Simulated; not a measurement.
A run of the program is set up as follows.

Contents of input.yaml:

```yaml
crystal:
  lattice:
    - [2.34465, -1.7134, 0.0]
    - [2.34465, 1.7134, 0.0]
    - [-0.8605543552, 0.0, 5.0594363927]
  atoms:
    - { symbol: Cu, position: [0.4968, 0.0032, 0.5] }
    - { symbol: Cu, position: [0.0032, 0.4968, 0.0] }
    - { symbol: O, position: [0.4056, 0.5714, 0.7537] }
    - { symbol: O, position: [0.5714, 0.4056, 0.2537] }
kpoints:
  mp_grid: { grid: [10, 10, 5] }
scf:
  occupations: { method: fermi_dirac, width: 0.05 }
hamiltonian:
  xc: pbe
  pseudopotentials: { kind: all_electron, datasets: crystal }
output:
  forces: true
  stress: true
  eigenvalues: true
  dos: { projected: false, de: 0.2, e_range: [-10, 8] }
  elf: true
  volumetric_format: npy
```

Potentials or basis: all-electron PAW datasets made for the crystal.

Run with:

```bash
$ dft run input.yaml --threads 2 --pin off --max-ram 6144MiB --backend cpu --events-out ev --progress --plain --runs-dir out
```

Question: Estimate the pressure.

Answer: 5.7 GPa.

Question: Predict the band gap on the k mesh.

Answer: None (metal or under the smearing width).

Question: What does it give for the largest force?

Answer: 0.760 eV/Å.

Stress tensor (GPa, compression positive):
```
 5.48  0.00 -1.77
 0.00  6.61  0.00
-1.77  0.00  4.93
```

Caveat: the program warned that the printed levels may be off, so bands, gaps and densities of states are rough; the run has no spin polarisation; semilocal functionals often make such compounds metallic where correlation or magnetic order opens a gap, which also shifts bond lengths. With open d or f shells a metallic result of PBE can be an artefact of self-interaction; +U or a hybrid may open a gap.

Run time: the run behind this (4 atoms in its input) took 37 s (wall time) on 2 threads of Arm Neoverse V2, with a peak memory of 1.3 GiB. The host was shared with other jobs. The program was a development build.
